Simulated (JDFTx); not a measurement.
# BiO (R3m) in JDFTx: reference runs

Aim: a first look at BiO with PBEsol, on the cell as given and on a disturbed one.

All numbers are computed with JDFTx 1.7.0 (patched build); they aren't measurements. Logs are shortened: lines on timing, memory, paths and dates and some standing lists are left out, and cuts for length are marked. The log counts tension as positive stress, the text compression.

**1. The structure**

It takes space group R3m (No. 160, trigonal). Conventional cell: a = 4.000 Å, b = 4.000 Å, c = 9.367 Å, α = 90.00°, β = 90.00°, γ = 120.00°. Bi (site symmetry 3m) is surrounded by 4 O at 2.41 to 2.44 Å. Around O (site symmetry 3m) lie 4 Bi at 2.41 to 2.44 Å.

The cell comes from a database or a generator and needn't be the stable form of this composition.

**2. Single point, PBEsol**

BiO.in

```
lattice \
    3.7792605227    -3.7792605227     0.0000000000 \
    2.1819570802     2.1819570802    -4.3639141604 \
    5.9003460906     5.9003460906     5.9003460906
coords-type Lattice
ion Bi     0.0072720000     0.0072720000     0.0072720000 1
ion O      0.2677280000     0.2677280000     0.2677280000 1

ion-species pseudo/Bi.upf
ion-species pseudo/O.upf
elec-cutoff 42 336
elec-ex-corr gga-PBEsol
kpoint-folding 8 8 8
elec-smearing Fermi 0.0018374661
elec-n-bands 17
electronic-SCF nIterations 100 energyDiffThreshold 1e-09
electronic-minimize nIterations 30 energyDiffThreshold 1e-7
converge-empty-states yes
forces-output-coords Cartesian

dump-name run.$VAR
dump End Ecomponents EigStats BandEigs Kpoints Forces Stress
```

Potentials or basis: PseudoDojo-SR-PBEsol-0.4.1-standard with smoothed tails.

Launch:

```sh
jdftx -c 1 -i BiO.in -o BiO.out
```

Output:

```text
*************** JDFTx 1.7.0 (patched build) ***************

Input parsed successfully to the following command list (including defaults):
[... the input with its defaults ...]

---------- Setting up symmetries ----------

Found 12 point-group symmetries of the bravais lattice
Found 6 space-group symmetries with basis
Applied RMS atom displacement 0 bohrs to make symmetries exact.

---------- Initializing the Grid ----------
R =
[      3.77926     -3.77926            0  ]
[      2.18196      2.18196     -4.36391  ]
[      5.90035      5.90035      5.90035  ]
unit cell volume = 291.932
G =
[   0.831272   0.479935   0.354961  ]
[  -0.831272   0.479935   0.354961  ]
[ -1.52659e-17   -0.95987   0.354961  ]
Minimum fftbox size, Smin = [  64  64  64  ]
Chosen fftbox size, S = [  64  64  64  ]

---------- Initializing tighter grid for wavefunction operations ----------
R =
[      3.77926     -3.77926            0  ]
[      2.18196      2.18196     -4.36391  ]
[      5.90035      5.90035      5.90035  ]
unit cell volume = 291.932
G =
[   0.831272   0.479935   0.354961  ]
[  -0.831272   0.479935   0.354961  ]
[ -1.52659e-17   -0.95987   0.354961  ]
Minimum fftbox size, Smin = [  44  44  44  ]
Chosen fftbox size, S = [  48  48  48  ]

---------- Exchange Correlation functional ----------
Initalized PBEsol GGA exchange.
Initalized PBEsol GGA correlation.

---------- Setting up pseudopotentials ----------
Width of ionic core gaussian charges (only for fluid interactions / plotting) set to 0

Reading pseudopotential file 'pseudo/Bi.upf':
  'Bi' pseudopotential, 'PBESOL' functional
  Generated using ONCVPSP code by D. R. Hamann
  15 valence electrons, 3 orbitals, 6 projectors, 1001 radial grid points, with lMax = 2
    5D    l: 2   occupation: 10.0   eigenvalue: -0.994461
    6S    l: 0   occupation:  2.0   eigenvalue: -0.534159
    6P    l: 1   occupation:  3.0   eigenvalue: -0.168956
  Core radius for overlap checks: 2.37 bohrs.

Reading pseudopotential file 'pseudo/O.upf':
  'O' pseudopotential, 'PBESOL' functional
  Generated using ONCVPSP code by D. R. Hamann
  6 valence electrons, 2 orbitals, 5 projectors, 936 radial grid points, with lMax = 2
    2S    l: 0   occupation:  2.0   eigenvalue: -0.874950
    2P    l: 1   occupation:  4.0   eigenvalue: -0.329796
  Core radius for overlap checks: 1.39 bohrs.

Initialized 2 species with 2 total atoms.

Folded 1 k-points by 8x8x8 to 512 k-points.

---------- Setting up k-points, bands, fillings ----------
Adding inversion symmetry to k-mesh for non-inversion-symmetric unit cell.
Reduced to 65 k-points under symmetry.
Computing the number of bands and number of electrons
Calculating initial fillings.
nElectrons:  21.000000   nBands: 17   nStates: 65

----- Setting up reduced wavefunction bases (one per k-point) -----
average nbasis = 3795.537 , ideal nbasis = 3795.331

---------- Setting up ewald sum ----------
Optimum gaussian width for ewald sums = 2.385711 bohr.
Real space sum over 1331 unit cells with max indices [  5  5  5  ]
Reciprocal space sum over 2197 terms with max indices [  6  6  6  ]

---------- Allocating electronic variables ----------
Initializing wave functions:  linear combination of atomic orbitals
Note: number of bands (17) exceeds available atomic orbitals (13)
Bi pseudo-atom occupations:   s ( 2 )  p ( 3 )  d ( 10 )
O pseudo-atom occupations:   s ( 2 )  p ( 4 )
	FillingsUpdate:  mu: +0.565668454  nElectrons: 21.000000
LCAOMinimize: Iter:   0  F: -87.0219451077385884  |grad|_K:  8.244e-03  alpha:  1.000e+00
	FillingsUpdate:  mu: +0.440299074  nElectrons: 21.000000
LCAOMinimize: Iter:   1  F: -87.2221515423546663  |grad|_K:  3.944e-03  alpha:  1.768e-01  linmin: -2.929e-01  cgtest:  7.911e-01
LCAOMinimize: Encountered beta<0, resetting CG.
[... 14 lines of inner loops ...]
LCAOMinimize: Iter:   6  F: -87.2585600932392964  |grad|_K:  2.107e-06  alpha:  6.552e-01  linmin:  2.423e-05  cgtest:  3.137e-03
	FillingsUpdate:  mu: +0.383801665  nElectrons: 21.000000
LCAOMinimize: Iter:   7  F: -87.2585601041094634  |grad|_K:  1.747e-07  alpha:  2.607e-01  linmin:  8.855e-05  cgtest: -2.580e-03
LCAOMinimize: Converged (|Delta F|<1.000000e-06 for 2 iters).

-------- Electronic minimization -----------
Will mix electronic density at each iteration.
	FillingsUpdate:  mu: +0.383801665  nElectrons: 21.000000
	FillingsUpdate:  mu: +0.370040800  nElectrons: 21.000000
SCF: Cycle:  0   F: -87.297060700620946   dF: -3.850e-02   |Residual|: 9.578e-02   |deigs|: 1.208e-01
	FillingsUpdate:  mu: +0.360849273  nElectrons: 21.000000
SCF: Cycle:  1   F: -87.301663635925436   dF: -4.603e-03   |Residual|: 4.260e-02   |deigs|: 1.536e-02
	FillingsUpdate:  mu: +0.365151379  nElectrons: 21.000000
SCF: Cycle:  2   F: -87.305628312821213   dF: -3.965e-03   |Residual|: 1.630e-02   |deigs|: 5.905e-03
	FillingsUpdate:  mu: +0.365040826  nElectrons: 21.000000
SCF: Cycle:  3   F: -87.305674463301742   dF: -4.615e-05   |Residual|: 1.617e-03   |deigs|: 7.086e-04
	FillingsUpdate:  mu: +0.365123098  nElectrons: 21.000000
SCF: Cycle:  4   F: -87.305675056427816   dF: -5.931e-07   |Residual|: 6.633e-04   |deigs|: 2.166e-04
	FillingsUpdate:  mu: +0.365243187  nElectrons: 21.000000
SCF: Cycle:  5   F: -87.305675319279999   dF: -2.629e-07   |Residual|: 1.612e-04   |deigs|: 1.735e-04
	FillingsUpdate:  mu: +0.365255660  nElectrons: 21.000000
SCF: Cycle:  6   F: -87.305675344292609   dF: -2.501e-08   |Residual|: 5.467e-05   |deigs|: 8.770e-05
	FillingsUpdate:  mu: +0.365263766  nElectrons: 21.000000
SCF: Cycle:  7   F: -87.305675352580636   dF: -8.288e-09   |Residual|: 1.625e-05   |deigs|: 9.738e-05
	FillingsUpdate:  mu: +0.365264638  nElectrons: 21.000000
SCF: Cycle:  8   F: -87.305675353873951   dF: -1.293e-09   |Residual|: 4.449e-06   |deigs|: 6.234e-05
	FillingsUpdate:  mu: +0.365264549  nElectrons: 21.000000
SCF: Cycle:  9   F: -87.305675354323455   dF: -4.495e-10   |Residual|: 2.710e-06   |deigs|: 9.119e-05
	FillingsUpdate:  mu: +0.365264587  nElectrons: 21.000000
SCF: Cycle: 10   F: -87.305675354392164   dF: -6.871e-11   |Residual|: 4.766e-07   |deigs|: 3.809e-05
SCF: Converged (|Delta E|<1.000000e-09 for 2 iters).

Setting wave functions to eigenvectors of Hamiltonian
Converging empty states (this may take a while): |deigs|: 4.093e-04

# Stress tensor in Cartesian coordinates [Eh/a0^3]:
[  8.95222e-05            0            0  ]
[            0  8.95222e-05            0  ]
[            0            0  8.66709e-05  ]

# Ionic positions in lattice coordinates:
ion Bi   0.007272000000000   0.007272000000000   0.007272000000000 1
ion O   0.267728000000000   0.267728000000000   0.267728000000000 1

# Forces in Cartesian coordinates:
force Bi   0.000000000000000   0.000000000000000   0.000687509023605 1
force O  -0.000000000000000  -0.000000000000000  -0.000685401916126 1

# Energy components:
   Eewald =      -63.7006774538836780
       EH =       21.8666218861659942
     Eloc =      -63.2447376112576336
      Enl =      -17.7414441896047244
      Exc =      -25.5231705475516648
 Exc_core =       11.0639003228083919
       KE =       49.9742286954057207
-------------------------------------
     Etot =      -87.3052788979175887
       TS =        0.0003964564745701
-------------------------------------
        F =      -87.3056753543921644

IonicMinimize: Iter:   0  F: -87.305675354392164  |grad|_K:  3.963e-04
IonicMinimize: None of the convergence criteria satisfied after 0 iterations.

#--- Lowdin population analysis ---
# oxidation-state Bi +0.841
# oxidation-state O -0.745

Dumping 'run.eigStats' ...
	eMin: -0.511893 at state 20 ( [ +0.000000 +0.500000 +0.500000 ] spin 0 )
	HOMO: +0.363455 at state 52 ( [ +0.250000 +0.375000 +0.500000 ] spin 0 )
	mu  : +0.365264
	LUMO: +0.367203 at state 51 ( [ +0.250000 +0.375000 +0.375000 ] spin 0 )
	eMax: +0.892219 at state 20 ( [ +0.000000 +0.500000 +0.500000 ] spin 0 )
	HOMO-LUMO gap: +0.003748
	Optical gap  : +0.054634 at state 52 ( [ +0.250000 +0.375000 +0.500000 ] spin 0 )
Done!
```

Wall time 1.7 min (1 thread of Intel Xeon 6975P-C (Granite Rapids), shared host); peak memory 0.24 GiB.

Results:

| Item | Value |
| --- | --- |
| Free energy | -2375.7085 eV |
| Pressure | -2.6 GPa |
| Largest force | 0.035 eV/Å |
| Band gap on the k mesh | none (metal or under the smearing width) |
| Loewdin charges | Bi +0.84; O -0.74 e |

Forces on the atoms (eV/Å):
```
Bi   0.000  0.000  0.035
O    0.000  0.000 -0.035
```

Stress tensor (GPa, compression positive):
```
-2.63  0.00  0.00
 0.00 -2.63  0.00
 0.00  0.00 -2.55
```

Levels at points of the mesh, in eV from the Fermi level:
| k point | band 6 | band 7 | band 8 | band 9 | band 10 | band 11 | band 12 | band 13 | band 14 |
| --- | --- | --- | --- | --- | --- | --- | --- | --- | --- |
| (0.00, 0.00, 0.00) | -19.55 | -10.34 | -4.37 | -4.37 | -4.11 | 2.06 | 2.06 | 2.36 | 5.27 |
| (0.00, 0.00, 0.50) | -18.84 | -11.52 | -4.90 | -4.69 | -4.59 | 0.19 | 2.46 | 2.78 | 6.61 |
| (0.00, 0.50, 0.50) | -18.60 | -11.56 | -5.76 | -5.47 | -2.76 | -2.00 | 3.16 | 3.16 | 4.47 |
| (0.50, 0.50, 0.50) | -18.80 | -11.12 | -5.17 | -4.90 | -4.90 | 0.41 | 2.25 | 2.25 | 6.30 |

Caveat: spin-orbit coupling is left out, which moves the levels of the heavy elements; an odd number of electrons without spin polarisation forces a metal; a magnetic or distorted state may lie lower.

**3. Single point, PBEsol (atoms moved at random, drawn with an rms of 0.05 Å)**

BiO.in: that of step 2 with these lines changed.

```diff
@@ -5,4 +5,4 @@
 coords-type Lattice
-ion Bi     0.0072720000     0.0072720000     0.0072720000 1
-ion O      0.2677280000     0.2677280000     0.2677280000 1
+ion Bi     0.0127520000     0.0134100000    -0.0038350000 1
+ion O      0.2699080000     0.2734030000     0.2604060000 1
 
@@ -21,2 +21,2 @@
 dump-name run.$VAR
-dump End Ecomponents EigStats BandEigs Kpoints Forces Stress
+dump End Ecomponents EigStats BandEigs Kpoints Forces Stress ElecDensity Dtot KEdensity
```

Potentials or basis: PseudoDojo-SR-PBEsol-0.4.1-standard with smoothed tails.

Launch:

```sh
jdftx -c 1 -i BiO.in -o BiO.out
```

Output:

```text
*************** JDFTx 1.7.0 (patched build) ***************

Input parsed successfully to the following command list (including defaults):
[... the input with its defaults ...]

---------- Setting up symmetries ----------

Found 12 point-group symmetries of the bravais lattice
Found 1 space-group symmetries with basis
Applied RMS atom displacement 0 bohrs to make symmetries exact.

---------- Initializing the Grid ----------
R =
[      3.77926     -3.77926            0  ]
[      2.18196      2.18196     -4.36391  ]
[      5.90035      5.90035      5.90035  ]
unit cell volume = 291.932
G =
[   0.831272   0.479935   0.354961  ]
[  -0.831272   0.479935   0.354961  ]
[ -1.52659e-17   -0.95987   0.354961  ]
Minimum fftbox size, Smin = [  64  64  64  ]
Chosen fftbox size, S = [  64  64  64  ]

---------- Initializing tighter grid for wavefunction operations ----------
R =
[      3.77926     -3.77926            0  ]
[      2.18196      2.18196     -4.36391  ]
[      5.90035      5.90035      5.90035  ]
unit cell volume = 291.932
G =
[   0.831272   0.479935   0.354961  ]
[  -0.831272   0.479935   0.354961  ]
[ -1.52659e-17   -0.95987   0.354961  ]
Minimum fftbox size, Smin = [  44  44  44  ]
Chosen fftbox size, S = [  48  48  48  ]

[... 68 lines left out ...]
	FillingsUpdate:  mu: +0.365016613  nElectrons: 21.000000
SCF: Cycle:  3   F: -87.305669425810422   dF: -4.572e-05   |Residual|: 1.666e-03   |deigs|: 4.733e-04
	FillingsUpdate:  mu: +0.365107067  nElectrons: 21.000000
SCF: Cycle:  4   F: -87.305670055859252   dF: -6.300e-07   |Residual|: 6.789e-04   |deigs|: 1.855e-04
	FillingsUpdate:  mu: +0.365228805  nElectrons: 21.000000
SCF: Cycle:  5   F: -87.305670311791715   dF: -2.559e-07   |Residual|: 1.845e-04   |deigs|: 1.532e-04
	FillingsUpdate:  mu: +0.365240087  nElectrons: 21.000000
SCF: Cycle:  6   F: -87.305670340252519   dF: -2.846e-08   |Residual|: 5.622e-05   |deigs|: 6.495e-05
	FillingsUpdate:  mu: +0.365248992  nElectrons: 21.000000
SCF: Cycle:  7   F: -87.305670348266730   dF: -8.014e-09   |Residual|: 2.124e-05   |deigs|: 7.607e-05
	FillingsUpdate:  mu: +0.365249650  nElectrons: 21.000000
SCF: Cycle:  8   F: -87.305670349830194   dF: -1.563e-09   |Residual|: 4.496e-06   |deigs|: 5.992e-05
	FillingsUpdate:  mu: +0.365249688  nElectrons: 21.000000
SCF: Cycle:  9   F: -87.305670350290484   dF: -4.603e-10   |Residual|: 2.363e-06   |deigs|: 6.469e-05
	FillingsUpdate:  mu: +0.365249692  nElectrons: 21.000000
SCF: Cycle: 10   F: -87.305670350383238   dF: -9.275e-11   |Residual|: 5.402e-07   |deigs|: 5.007e-05
SCF: Converged (|Delta E|<1.000000e-09 for 2 iters).

Setting wave functions to eigenvectors of Hamiltonian
Converging empty states (this may take a while): |deigs|: 2.183e-04

# Stress tensor in Cartesian coordinates [Eh/a0^3]:
[  9.21448e-05  1.10268e-06  1.50038e-06  ]
[  1.10268e-06  8.64495e-05  3.46354e-06  ]
[  1.50038e-06  3.46354e-06  8.66551e-05  ]

# Ionic positions in lattice coordinates:
ion Bi   0.012752000000000   0.013410000000000  -0.003835000000000 1
ion O   0.269908000000000   0.273403000000000   0.260406000000000 1

# Forces in Cartesian coordinates:
force Bi  -0.000132423642932  -0.000335259770763   0.000690612112046 1
force O   0.000131702750991   0.000329447831637  -0.000692028210361 1

# Energy components:
   Eewald =      -63.7001823140530092
       EH =       21.8671090338857965
     Eloc =      -63.2457768387834918
      Enl =      -17.7415012092216209
      Exc =      -25.5232064044112086
 Exc_core =       11.0639004335027007
       KE =       49.9743846197466297
-------------------------------------
     Etot =      -87.3052726793341805
       TS =        0.0003976710490572
-------------------------------------
        F =      -87.3056703503832381

IonicMinimize: Iter:   0  F: -87.305670350383238  |grad|_K:  4.494e-04
IonicMinimize: None of the convergence criteria satisfied after 0 iterations.

#--- Lowdin population analysis ---
# oxidation-state Bi +0.841
# oxidation-state O -0.745

Dumping 'run.eigStats' ...
	eMin: -0.511895 at state 255 ( [ +0.500000 +0.500000 +0.000000 ] spin 0 )
	HOMO: +0.363811 at state 126 ( [ +0.250000 +0.375000 +0.500000 ] spin 0 )
	mu  : +0.365250
	LUMO: +0.366902 at state 188 ( [ +0.375000 +0.375000 +0.250000 ] spin 0 )
	eMax: +0.892804 at state 33 ( [ +0.000000 +0.500000 +0.500000 ] spin 0 )
	HOMO-LUMO gap: +0.003092
	Optical gap  : +0.053678 at state 242 ( [ +0.500000 +0.250000 +0.375000 ] spin 0 )
Done!
```

It took 6.9 min on 1 thread of Intel Xeon 6975P-C (Granite Rapids), shared host; peak memory 0.79 GiB.

What came out:

* Free energy: -2375.7083 eV
* Pressure: -2.6 GPa
* Largest force: 0.040 eV/Å
* Band gap on the k mesh: none (metal or under the smearing width)
* Loewdin charges: Bi +0.84; O -0.74 e

Forces in eV/Å, atoms in the order of the input:
```
Bi  -0.007 -0.017  0.036
O    0.007  0.017 -0.036
```

Stress tensor (GPa, compression positive):
```
-2.71 -0.03 -0.04
-0.03 -2.54 -0.10
-0.04 -0.10 -2.55
```

Levels at points of the mesh, in eV from the Fermi level:
```csv
k point,band 8,band 9,band 10,band 11,band 12,band 13
"(0.00, 0.00, 0.00)",-4.40,-4.34,-4.11,2.03,2.09,2.36
"(0.00, 0.00, 0.50)",-4.88,-4.67,-4.58,0.20,2.49,2.77
"(0.00, 0.50, 0.00)",-4.90,-4.69,-4.59,0.19,2.45,2.79
"(0.00, 0.50, 0.50)",-5.78,-5.46,-2.78,-1.97,3.15,3.18
"(0.50, 0.00, 0.00)",-4.91,-4.72,-4.59,0.19,2.44,2.80
"(0.50, 0.00, 0.50)",-5.76,-5.47,-2.76,-1.99,3.15,3.17
"(0.50, 0.50, 0.00)",-5.74,-5.49,-2.73,-2.02,3.13,3.17
"(0.50, 0.50, 0.50)",-5.17,-4.94,-4.87,0.41,2.20,2.32
```

Caveat: spin-orbit coupling is left out, which moves the levels of the heavy elements; an odd number of electrons without spin polarisation forces a metal; a magnetic or distorted state may lie lower.
